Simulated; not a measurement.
## Notes on Rb2PtC2

```
C Pt Rb
1.0
     5.33723    0.00000    0.00000
    -2.66861    4.62218    0.00000
     0.00000    0.00000    5.19378
C Pt Rb
2 1 2
Direct
  0.00000 0.00000 0.37940
  0.00000 0.00000 0.62060
  0.00000 0.00000 0.00000
  0.33330 0.66670 0.27580
  0.66670 0.33330 0.72420
```

The numbers come from plane-wave PAW DFT: r2SCAN, no spin polarisation, 500 eV, 6×6×5 Γ-centred k points, fermi-dirac occupations (width 0.1 eV). Nothing was relaxed.

Forces: The largest is on C2 (and as large on other atoms): 0.97 eV/Å, components (0.00, 0.00, 0.97). It makes 180° with the line to a nearest neighbour, C1 at 1.25 Å, pointing away from it.
Formation energy: -0.16 eV an atom against the elements' usual phases (free molecules for gases, crystals otherwise, with no correction for O₂ or N₂), so it is bound against them; other compounds may still compete. Relaxing would lower it.
Electronic structure: The gap is 1.32 eV, direct at the points sampled. A semilocal functional usually gives too small a gap.
Stress: The pressure is 1.1 GPa (compression positive), so with the atoms held at these fractions the cell would first expand; the forces are large, so a full relaxation may end otherwise. The principal stresses 0.7, 0.7, 2.0 GPa differ, so its shape would change too.

Origin: a database entry at a rescaled volume. Caveats: no spin-orbit coupling, which can shift this gap by tenths of an eV; the mesh misses a band edge that the path finds.

The run behind this (5 atoms in its input) took 61 s of wall time on one thread (processor not recorded). The program was a development build.
